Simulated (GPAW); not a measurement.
# NbW (Cmmm) in GPAW: further runs

The runs below take NbW through relaxation of cell and atoms, with PBEsol, PBEsol+D3, PBEsol+D3(BJ).

All numbers are computed with GPAW 26.7.0; they aren't measurements. Logs are shortened: lines on timing, memory, paths and dates and some standing lists are left out, and cuts for length are marked. The log counts tension as positive stress, the text compression.

## 1. The crystal as given

It takes space group Cmmm (No. 65, orthorhombic). Conventional cell: a = 3.235 Å, b = 4.547 Å, c = 4.598 Å, α = 90.00°, β = 90.00°, γ = 90.00°. Around W (site symmetry mmm) lie 4 W at 2.79 Å and 4 Nb at 2.81 Å. Nb (site symmetry mmm) has 4 Nb at 2.79 Å and 4 W at 2.81 Å as nearest neighbours.

The cell comes from a database or a generator and needn't be the stable form of this composition.

## 2. Relaxation of cell and atoms, PBEsol

File run.py:

```python
from ase import Atoms
from ase.filters import FrechetCellFilter
from ase.io import write
from ase.optimize import BFGS
from gpaw import GPAW, PW, setup_paths

setup_paths.insert(0, '.')

atoms = Atoms(['W', 'Nb'],
              cell=[[1.61742925, -2.2736268592, 0.0],
                    [1.61742925, 2.2736268592, 0.0],
                    [0.0, 0.0, 4.5984946638]],
              scaled_positions=[[0.5, 0.5, 0.5],
                                [0.0, 0.0, 0.0]],
              pbc=True)

calc = GPAW(mode=PW(600),
            xc='PBEsol',
            kpts={'size': (7, 7, 4), 'gamma': True},
            occupations={'name': 'fermi-dirac', 'width': 0.05},
            nbands=26,
            convergence={'density': 1e-05, 'forces': 0.0001},
            maxiter=150,
            txt='gpaw.txt')
atoms.calc = calc
opt = BFGS(FrechetCellFilter(atoms), trajectory='relax.traj', logfile='-')
done = opt.run(fmax=0.02, steps=60)
calc.write('gs.gpw')
write('result.traj', atoms)
print('Converged:', done)
print('Cell:', atoms.cell.cellpar().round(4))
print('Volume:', round(atoms.get_volume(), 4))
print(atoms.get_scaled_positions().round(5))
```

Potentials or basis: PAW data sets generated in the run's folder for this functional, pw.

Run with:

```
$ gpaw-setup -f PBEsol Nb W
$ OMP_NUM_THREADS=1 python run.py
```

gpaw.txt:

```text
__  _  _
 | _ |_)|_||  |
 |__||  | ||/\| - 26.7.0

Input parameters:
  mode=PW(ecut=600.0),
  convergence={'density': 1e-05, 'forces': 0.0001},
  kpts=MonkhorstPack(size=(7, 7, 4), gamma=True),
  maxiter=150,
  nbands=26,
  occupations=Occupations(name='fermi-dirac', width=0.05),
  xc=XC(name='PBEsol')

Diagonalizing LCAO Hamiltonian
Converting LCAO to pw mode

           W

       Nb

Atoms  # Å, Bohr magnetons
|   | symbol |        x |        y |        z |    initial magnetic moments |
|---|--------|----------|----------|----------|-----------------------------|
| 0 |      W | 1.617429 | 0.000000 | 2.299247 | ( 0.0000,  0.0000,  0.0000) |
| 1 |     Nb | 0.000000 | 0.000000 | 0.000000 | ( 0.0000,  0.0000,  0.0000) |

Unit cell  # Å
| periodic |        x |         y |        z |  lengths |     angles |
|----------|----------|-----------|----------|----------|------------|
|      yes | 1.617429 | -2.273627 | 0.000000 | 2.790243 |  90.000000 |
|      yes | 1.617429 |  2.273627 | 0.000000 | 2.790243 |  90.000000 |
|      yes | 0.000000 |  0.000000 | 4.598495 | 4.598495 | 109.144873 |

Number of symmetries: 8
Symmetry operations  # r_c * U_cc + t_c -> r_c
|   | kind |            matrix            |
|---|------|------------------------------|
| 0 |  E   |  1, 0, 0,  0, 1, 0,  0, 0, 1 |
| 1 |  σ   |  1, 0, 0,  0, 1, 0,  0, 0,-1 |
| 2 |  σ   |  0, 1, 0,  1, 0, 0,  0, 0, 1 |
| 3 |  C2  |  0, 1, 0,  1, 0, 0,  0, 0,-1 |
| 4 |  σ   |  0,-1, 0, -1, 0, 0,  0, 0, 1 |
| 5 |  C2  |  0,-1, 0, -1, 0, 0,  0, 0,-1 |
| 6 |  C2  | -1, 0, 0,  0,-1, 0,  0, 0, 1 |
| 7 |  i   | -1, 0, 0,  0,-1, 0,  0, 0,-1 |
[... 192 lines left out ...]
No gap
No difference between direct/indirect transitions

Stress tensor  # eV/Ang^3
|        x |        y |        z |
|----------|----------|----------|
| 0.055488 | 0.000000 | 0.000000 |
| 0.000000 | 0.033261 | 0.000000 |
| 0.000000 | 0.000000 | 0.047883 |

Forces  # eV/Ang
|       x |       y |       z |
|---------|---------|---------|
| 0.00000 | 0.00000 | 0.00000 |  # W    0
| 0.00000 | 0.00000 | 0.00000 |  # Nb   1
[... 5 lines left out ...]
       Nb

Atoms  # Å, Bohr magnetons
|   | symbol |        x |        y |        z |    initial magnetic moments |
|---|--------|----------|----------|----------|-----------------------------|
| 0 |      W | 1.606625 | 0.000000 | 2.285987 | ( 0.0000,  0.0000,  0.0000) |
| 1 |     Nb | 0.000000 | 0.000000 | 0.000000 | ( 0.0000,  0.0000,  0.0000) |

Unit cell  # Å
| periodic |        x |         y |        z |  lengths |     angles |
|----------|----------|-----------|----------|----------|------------|
|      yes | 1.606625 | -2.264511 | 0.000000 | 2.776554 |  90.000000 |
|      yes | 1.606625 |  2.264511 | 0.000000 | 2.776554 |  90.000000 |
|      yes | 0.000000 |  0.000000 | 4.571975 | 4.571975 | 109.290130 |

Number of symmetries: 8
Symmetry operations  # r_c * U_cc + t_c -> r_c
|   | kind |            matrix            |
|---|------|------------------------------|
| 0 |  E   |  1, 0, 0,  0, 1, 0,  0, 0, 1 |
| 1 |  σ   |  1, 0, 0,  0, 1, 0,  0, 0,-1 |
| 2 |  σ   |  0, 1, 0,  1, 0, 0,  0, 0, 1 |
| 3 |  C2  |  0, 1, 0,  1, 0, 0,  0, 0,-1 |
| 4 |  σ   |  0,-1, 0, -1, 0, 0,  0, 0, 1 |
| 5 |  C2  |  0,-1, 0, -1, 0, 0,  0, 0,-1 |
| 6 |  C2  | -1, 0, 0,  0,-1, 0,  0, 0, 1 |
| 7 |  i   | -1, 0, 0,  0,-1, 0,  0, 0,-1 |
[... 191 lines left out ...]
No gap
No difference between direct/indirect transitions

Stress tensor  # eV/Ang^3
|        x |        y |        z |
|----------|----------|----------|
| 0.031373 | 0.000000 | 0.000000 |
| 0.000000 | 0.010514 | 0.000000 |
| 0.000000 | 0.000000 | 0.025300 |

Forces  # eV/Ang
|       x |       y |       z |
|---------|---------|---------|
| 0.00000 | 0.00000 | 0.00000 |  # W    0
| 0.00000 | 0.00000 | 0.00000 |  # Nb   1
[... 5 lines left out ...]
       Nb

Atoms  # Å, Bohr magnetons
|   | symbol |        x |         y |        z |    initial magnetic moments |
|---|--------|----------|-----------|----------|-----------------------------|
| 0 |      W | 1.594327 | -0.000000 | 2.271838 | ( 0.0000,  0.0000,  0.0000) |
| 1 |     Nb | 0.000000 | -0.000000 | 0.000000 | ( 0.0000,  0.0000,  0.0000) |

Unit cell  # Å
| periodic |         x |         y |         z |  lengths |     angles |
|----------|-----------|-----------|-----------|----------|------------|
|      yes |  1.594327 | -2.258562 | -0.000000 | 2.764594 |  90.000000 |
|      yes |  1.594327 |  2.258562 | -0.000000 | 2.764594 |  90.000000 |
|      yes | -0.000000 | -0.000000 |  4.543677 | 4.543677 | 109.563212 |
[... 204 lines left out ...]
No gap
No difference between direct/indirect transitions

Stress tensor  # eV/Ang^3
|        x |         y |        z |
|----------|-----------|----------|
| 0.003020 |  0.000000 | 0.000000 |
| 0.000000 | -0.011585 | 0.000000 |
| 0.000000 |  0.000000 | 0.001042 |

Forces  # eV/Ang
|        x |       y |       z |
|----------|---------|---------|
| -0.00000 | 0.00000 | 0.00000 |  # W    0
| -0.00000 | 0.00000 | 0.00000 |  # Nb   1

Interpolating wave functions to new cell

           W

       Nb

Atoms  # Å, Bohr magnetons
|   | symbol |        x |         y |        z |    initial magnetic moments |
|---|--------|----------|-----------|----------|-----------------------------|
| 0 |      W | 1.593343 |  0.000000 | 2.271055 | ( 0.0000,  0.0000,  0.0000) |
| 1 |     Nb | 0.000000 | -0.000000 | 0.000000 | ( 0.0000,  0.0000,  0.0000) |

Unit cell  # Å
| periodic |         x |         y |         z |  lengths |     angles |
|----------|-----------|-----------|-----------|----------|------------|
|      yes |  1.593343 | -2.261314 | -0.000000 | 2.766276 |  90.000000 |
|      yes |  1.593343 |  2.261314 | -0.000000 | 2.766276 |  90.000000 |
|      yes | -0.000000 | -0.000000 |  4.542110 | 4.542110 | 109.662248 |
[... 202 lines left out ...]
No gap
No difference between direct/indirect transitions

Stress tensor  # eV/Ang^3
|        x |         y |        z |
|----------|-----------|----------|
| 0.002052 |  0.000000 | 0.000000 |
| 0.000000 | -0.009675 | 0.000000 |
| 0.000000 |  0.000000 | 0.001411 |

Forces  # eV/Ang
|       x |       y |       z |
|---------|---------|---------|
| 0.00000 | 0.00000 | 0.00000 |  # W    0
| 0.00000 | 0.00000 | 0.00000 |  # Nb   1
[... 5 lines left out ...]
       Nb

Atoms  # Å, Bohr magnetons
|   | symbol |        x |         y |         z |    initial magnetic moments |
|---|--------|----------|-----------|-----------|-----------------------------|
| 0 |      W | 1.588975 |  0.000000 |  2.266345 | ( 0.0000,  0.0000,  0.0000) |
| 1 |     Nb | 0.000000 | -0.000000 | -0.000000 | ( 0.0000,  0.0000,  0.0000) |

Unit cell  # Å
| periodic |         x |         y |         z |  lengths |     angles |
|----------|-----------|-----------|-----------|----------|------------|
|      yes |  1.588975 | -2.275165 | -0.000000 | 2.775107 |  90.000000 |
|      yes |  1.588975 |  2.275165 |  0.000000 | 2.775107 |  90.000000 |
|      yes | -0.000000 |  0.000000 |  4.532690 | 4.532690 | 110.139092 |
[... 203 lines left out ...]
No gap
No difference between direct/indirect transitions

Stress tensor  # eV/Ang^3
|         x |         y |        z |
|-----------|-----------|----------|
| -0.002405 |  0.000000 | 0.000000 |
|  0.000000 | -0.000498 | 0.000000 |
|  0.000000 |  0.000000 | 0.002553 |

Forces  # eV/Ang
|       x |       y |       z |
|---------|---------|---------|
| 0.00000 | 0.00000 | 0.00000 |  # W    0
| 0.00000 | 0.00000 | 0.00000 |  # Nb   1
[... 5 lines left out ...]
       Nb

Atoms  # Å, Bohr magnetons
|   | symbol |        x |         y |         z |    initial magnetic moments |
|---|--------|----------|-----------|-----------|-----------------------------|
| 0 |      W | 1.589292 |  0.000000 |  2.265528 | ( 0.0000,  0.0000,  0.0000) |
| 1 |     Nb | 0.000000 | -0.000000 | -0.000000 | ( 0.0000,  0.0000,  0.0000) |

Unit cell  # Å
| periodic |         x |         y |         z |  lengths |     angles |
|----------|-----------|-----------|-----------|----------|------------|
|      yes |  1.589292 | -2.275920 | -0.000000 | 2.775907 |  90.000000 |
|      yes |  1.589292 |  2.275920 |  0.000000 | 2.775907 |  90.000000 |
|      yes | -0.000000 |  0.000000 |  4.531057 | 4.531057 | 110.146217 |
[... 148 lines left out ...]
SCF iterations
|iter     | |      energy | eigst |  dens |force |
|---------|-|-------------|-------|-------|------|
|iter:   1| |  -23.637871 | -3.96 |       |      |
|iter:   2| |  -23.637868 | -6.85 | -3.47 |      |
|iter:   3| |  -23.637850c| -6.26 | -3.50 |      |
|iter:   4| |  -23.637859c| -7.85c| -4.31 |      |
|iter:   5| |  -23.637851c| -7.78c| -4.33 |      |
|iter:   6| |  -23.637852c| -8.11c| -4.88 |      |
|iter:   7| |  -23.637852c| -9.29c| -5.87c|      |
|iter:   8| |  -23.637852c|-10.25c| -6.40c|-28.75c|

Converged in 8 steps
Energy contributions relative to reference atoms: (reference = -542491.383172)

Energy contributions:
  Kinetic:           4.569962
  Coulomb:         -10.169085
  Zero:             -0.113487
  External:          0.000000
  Xc:              -17.919904
  Entropy:          -0.010678
  Spinorbit:         0.000000
  ----------------------------
  Free energy:     -23.643191
  Extrapolated:    -23.637852
[... 28 lines left out ...]
No gap
No difference between direct/indirect transitions

Stress tensor  # eV/Ang^3
|         x |         y |        z |
|-----------|-----------|----------|
| -0.001884 |  0.000000 | 0.000000 |
|  0.000000 | -0.000039 | 0.000000 |
|  0.000000 |  0.000000 | 0.002338 |

Forces  # eV/Ang
|       x |       y |       z |
|---------|---------|---------|
| 0.00000 | 0.00000 | 0.00000 |  # W    0
| 0.00000 | 0.00000 | 0.00000 |  # Nb   1
[... 5 lines left out ...]
       Nb

Atoms  # Å, Bohr magnetons
|   | symbol |         x |        y |         z |    initial magnetic moments |
|---|--------|-----------|----------|-----------|-----------------------------|
| 0 |      W |  1.590833 | 0.000000 |  2.261708 | ( 0.0000,  0.0000,  0.0000) |
| 1 |     Nb | -0.000000 | 0.000000 | -0.000000 | ( 0.0000,  0.0000,  0.0000) |

Unit cell  # Å
| periodic |        x |         y |         z |  lengths |     angles |
|----------|----------|-----------|-----------|----------|------------|
|      yes | 1.590833 | -2.277727 | -0.000000 | 2.778271 |  90.000000 |
|      yes | 1.590833 |  2.277727 |  0.000000 | 2.778271 |  90.000000 |
|      yes | 0.000000 | -0.000000 |  4.523417 | 4.523417 | 110.136802 |

Number of symmetries: 8
Symmetry operations  # r_c * U_cc + t_c -> r_c
|   | kind |            matrix            |
|---|------|------------------------------|
| 0 |  E   |  1, 0, 0,  0, 1, 0,  0, 0, 1 |
| 1 |  σ   |  1, 0, 0,  0, 1, 0,  0, 0,-1 |
| 2 |  σ   |  0, 1, 0,  1, 0, 0,  0, 0, 1 |
| 3 |  C2  |  0, 1, 0,  1, 0, 0,  0, 0,-1 |
| 4 |  σ   |  0,-1, 0, -1, 0, 0,  0, 0, 1 |
| 5 |  C2  |  0,-1, 0, -1, 0, 0,  0, 0,-1 |
| 6 |  C2  | -1, 0, 0,  0,-1, 0,  0, 0, 1 |
| 7 |  i   | -1, 0, 0,  0,-1, 0,  0, 0,-1 |
[... 189 lines left out ...]
No gap
No difference between direct/indirect transitions

Stress tensor  # eV/Ang^3
|         x |        y |        z |
|-----------|----------|----------|
| -0.000046 | 0.000000 | 0.000000 |
|  0.000000 | 0.000342 | 0.000000 |
|  0.000000 | 0.000000 | 0.000293 |

Forces  # eV/Ang
|       x |       y |       z |
|---------|---------|---------|
| 0.00000 | 0.00000 | 0.00000 |  # W    0
| 0.00000 | 0.00000 | 0.00000 |  # Nb   1

# Writing to gs.gpw (mode='')
```

Wall time 1.8 min (1 thread of Arm Neoverse V2, shared host); peak memory 0.25 GiB.

What came out:

* Free energy: -23.6433 eV
* Relaxed volume: 16.39 Å³/atom
* Relaxed cell: a = 2.778 Å, b = 2.778 Å, c = 4.523 Å, α = 90.00°, β = 90.00°, γ = 110.14°
* Space group after relaxing (to 0.05 Å): Cmmm (No. 65)
* Energy gained by relaxing: 15.0 meV/atom
* Ionic steps: 7
* Pressure after relaxing: 0.0 GPa
* Band gap on the k mesh: none (metal or under the smearing width)

Step by step:
| step | energy change (eV) | largest force (eV/Å) | pressure (GPa) | volume (Å³) |
| --- | --- | --- | --- | --- |
| 1 | 0.0000 | 0.0000 | -7.30 | 33.82 |
| 2 | -0.0203 | 0.0000 | -3.59 | 33.27 |
| 3 | -0.0278 | 0.0000 | 0.40 | 32.72 |
| 4 | -0.0284 | 0.0000 | 0.33 | 32.73 |
| 5 | -0.0298 | 0.0000 | 0.02 | 32.77 |
| 6 | -0.0299 | 0.0000 | -0.02 | 32.78 |
| 7 | -0.0301 | 0.0000 | -0.03 | 32.78 |

Final structure:
```
CELL_PARAMETERS angstrom
1.59083 -2.27773 0.00000
1.59083 2.27773 0.00000
0.00000 0.00000 4.52342
ATOMIC_POSITIONS crystal
W 0.50000 0.50000 0.50000
Nb 0.00000 0.00000 0.00000
```

Caveat: the real-space grid changes only in steps as the cell moves. Spin-orbit coupling is left out, which matters for the levels of W.

## 3. Relaxation of cell and atoms, PBEsol+D3

Changes to run.py since step 2:

```diff
@@ -1,2 +1,3 @@
 from ase import Atoms
+from ase.calculators.mixing import SumCalculator
 from ase.filters import FrechetCellFilter
@@ -4,2 +5,3 @@
 from ase.optimize import BFGS
+from dftd3.ase import DFTD3
 from gpaw import GPAW, PW, setup_paths
@@ -24,3 +26,3 @@
             txt='gpaw.txt')
-atoms.calc = calc
+atoms.calc = SumCalculator([calc, DFTD3(method='pbesol', damping='d3zero')])
 opt = BFGS(FrechetCellFilter(atoms), trajectory='relax.traj', logfile='-')
```

Potentials or basis: PAW data sets generated in the run's folder for this functional, pw.

Run with:

```
$ gpaw-setup -f PBEsol Nb W
$ OMP_NUM_THREADS=1 python run.py
```

It took 2.3 min on 1 thread of Arm Neoverse V2, shared host; peak memory 0.26 GiB.

It converged, with:

```yaml
Free_energy: -24.6894 eV
Relaxed_volume: 15.93 Å³/atom
Relaxed_cell: a = 2.750 Å, b = 2.750 Å, c = 4.490 Å, α = 90.00°, β = 90.00°, γ = 110.18°
Space_group_after_relaxing_to_0.05_Å: Cmmm (No. 65)
Energy_gained_by_relaxing: 47.7 meV/atom
Ionic_steps: 9
Pressure_after_relaxing: 0.1 GPa
Band_gap_on_the_k_mesh: none (metal or under the smearing width)
Dispersion_energy_per_atom: -0.534 eV
```

Stress tensor (GPa, compression positive):
```
0.12 0.00 0.00
0.00 0.04 0.00
0.00 0.00 0.03
```

Step by step:
| step | energy change (eV) | largest force (eV/Å) | pressure (GPa) | volume (Å³) |
| --- | --- | --- | --- | --- |
| 1 | 0.0000 | 0.0000 | -13.84 | 33.82 |
| 2 | -0.0706 | 0.0000 | -7.02 | 32.78 |
| 3 | -0.0933 | 0.0000 | 0.82 | 31.77 |
| 4 | -0.0940 | 0.0000 | 0.21 | 31.85 |
| 5 | -0.0950 | 0.0000 | -0.30 | 31.91 |
| 6 | -0.0952 | 0.0000 | -0.16 | 31.89 |
| 7 | -0.0953 | 0.0000 | -0.02 | 31.87 |
| 8 | -0.0953 | 0.0000 | 0.07 | 31.87 |
| 9 | -0.0954 | 0.0000 | 0.06 | 31.87 |

Final structure:
```yaml
crystal:
  lattice:
    - [1.57357, -2.25495, 0.00000]
    - [1.57357, 2.25495, 0.00000]
    - [0.00000, 0.00000, 4.49031]
  atoms:
    - { symbol: W, position: [0.50000, 0.50000, 0.50000] }
    - { symbol: Nb, position: [0.00000, 0.00000, 0.00000] }
```

Levels at points of the mesh, in eV from the Fermi level:
```
           k point  band 12  band 13  band 14  band 15  band 16  band 17
(0.00, 0.00, 0.00)    -0.29    -0.21    -0.03     2.05     2.75     3.11
(0.00, 0.00, 0.50)    -0.99    -0.98    -0.52     2.04     2.19     2.83
```

Caveat: the real-space grid changes only in steps as the cell moves; pairwise dispersion overbinds metals, which lowers pressure and volume. Spin-orbit coupling is left out, which matters for the levels of W.

## 4. Relaxation of cell and atoms, PBEsol+D3(BJ)

Changes to run.py since step 3:

```diff
@@ -26,3 +26,3 @@
             txt='gpaw.txt')
-atoms.calc = SumCalculator([calc, DFTD3(method='pbesol', damping='d3zero')])
+atoms.calc = SumCalculator([calc, DFTD3(method='pbesol', damping='d3bj')])
 opt = BFGS(FrechetCellFilter(atoms), trajectory='relax.traj', logfile='-')
```

Run with:

```
$ gpaw-setup -f PBEsol Nb W
$ OMP_NUM_THREADS=1 python run.py
```

It took 2.3 min on 1 thread of Arm Neoverse V2, shared host; peak memory 0.26 GiB.

The run converged. Its results:

```
Free energy                            : -25.2078 eV
Relaxed volume                         : 15.90 Å³/atom
Relaxed cell                           : a = 2.748 Å, b = 2.748 Å, c = 4.483 Å, α = 90.00°, β = 90.00°, γ = 110.09°
Space group after relaxing (to 0.05 Å) : Cmmm (No. 65)
Energy gained by relaxing              : 50.7 meV/atom
Ionic steps                            : 9
Pressure after relaxing                : 0.1 GPa
Band gap on the k mesh                 : none (metal or under the smearing width)
Dispersion energy per atom             : -0.794 eV
```

Stress tensor (GPa, compression positive):
```
0.13 0.00 0.00
0.00 0.04 0.00
0.00 0.00 0.03
```

Step by step:
| step | energy change (eV) | largest force (eV/Å) | pressure (GPa) | volume (Å³) |
| --- | --- | --- | --- | --- |
| 1 | 0.0000 | 0.0000 | -14.40 | 33.82 |
| 2 | -0.0758 | 0.0000 | -7.26 | 32.74 |
| 3 | -0.0995 | 0.0000 | 0.78 | 31.71 |
| 4 | -0.1002 | 0.0000 | 0.18 | 31.78 |
| 5 | -0.1011 | 0.0000 | -0.32 | 31.84 |
| 6 | -0.1013 | 0.0000 | -0.19 | 31.83 |
| 7 | -0.1014 | 0.0000 | -0.03 | 31.81 |
| 8 | -0.1014 | 0.0000 | 0.06 | 31.80 |
| 9 | -0.1015 | 0.0000 | 0.07 | 31.80 |

Final structure:
```
CELL_PARAMETERS angstrom
1.57459 -2.25258 0.00000
1.57459 2.25258 0.00000
0.00000 0.00000 4.48281
ATOMIC_POSITIONS crystal
W 0.50000 0.50000 0.50000
Nb 0.00000 0.00000 0.00000
```

Levels at points of the mesh, in eV from the Fermi level:
| k point | band 11 | band 12 | band 13 | band 14 | band 15 | band 16 | band 17 | band 18 |
| --- | --- | --- | --- | --- | --- | --- | --- | --- |
| (0.00, 0.00, 0.00) | -2.53 | -0.27 | -0.22 | -0.04 | 2.08 | 2.77 | 3.10 | 3.43 |
| (0.00, 0.00, 0.50) | -1.86 | -1.00 | -0.99 | -0.51 | 2.06 | 2.19 | 2.85 | 2.92 |

Caveat: the real-space grid changes only in steps as the cell moves; pairwise dispersion overbinds metals, which lowers pressure and volume. The run has no spin-orbit coupling, so splittings on W are missing.

## 5. Summary

```csv
level,gap on the mesh (eV),pressure (GPa),relaxed volume (Å³/atom)
PBEsol,none,0.0,16.39
PBEsol+D3,none,0.1,15.93
PBEsol+D3(BJ),none,0.1,15.90
```

Alike in all rows: task relaxation of cell and atoms; potentials or basis PAW data sets generated in the run's folder for this functional, pw; no spin polarisation; cell relaxed; k mesh 7 × 7 × 4; cutoff (eV) 600; smearing fermi-dirac 0.05 eV.

Caveats: the real-space grid changes only in steps as the cell moves; pairwise dispersion overbinds metals, which lowers pressure and volume (some runs).

Total energies depend on the potentials used, so only differences within one code and one set of settings carry meaning.
